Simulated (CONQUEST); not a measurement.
The system is HgSe.

```
Hg Se
1.0
     4.29780    0.00000    0.00000
     0.00000    4.29780    0.00000
     0.00000    0.00000    6.07800
Hg Se
2 2
Direct
  0.00000 0.00000 0.00000
  0.50000 0.50000 0.50000
  0.00000 0.50000 0.25000
  0.50000 0.00000 0.75000
```

* Program: CONQUEST 1.3
* Task: single point
* Functional: PBE
* Potentials or basis: PseudoDojo NC PBE, DZP, grid cutoff 120 Ha
* k mesh: 6 × 6 × 5
* Occupations: fermi-dirac, width 0.05 eV
* Spin: no spin polarisation

On this cell: pressure 5.9 GPa; largest force zero by symmetry; band gap on the k mesh none (metal or under the smearing width).

The same run follows on a disturbed copy (atoms moved at random, drawn with an rms of 0.05 Å):

```xyz
4
Lattice="4.2978 0.0000 0.0000 0.0000 4.2978 0.0000 0.0000 0.0000 6.0780" Properties=species:S:1:pos:R:3 pbc="T T T"
Hg    0.0406    0.0291    6.0690
Hg    2.1895    2.1780    3.0300
Se    0.0222    2.1911    1.4870
Se    2.1711    0.0422    4.5260
```

**Question.** What changes?

**Answer.** The energy (extrapolated to zero smearing) moves by +2.2 meV/atom; pressure 5.9 GPa; largest force 0.177 eV/Å; band gap on the k mesh none (metal or under the smearing width).

Forces in eV/Å, atoms in the order of the input:
```
Hg  -0.084  0.069 -0.120
Hg  -0.084  0.069 -0.120
Se   0.067 -0.074  0.146
Se   0.067 -0.074  0.146
```

The forces don't sum to zero, so they hold noise of the program's grid.

Caveats: the basis of atomic orbitals isn't converged, which shifts pressures, moduli and gaps.

Cost: of two timed runs behind this (PBE single point), the shorter took 37 s of wall time and the longer 43 s, on one thread of Intel Xeon Platinum 8559C (Emerald Rapids). Launch command: `Conquest`. The hosts were shared, so the times are rough.
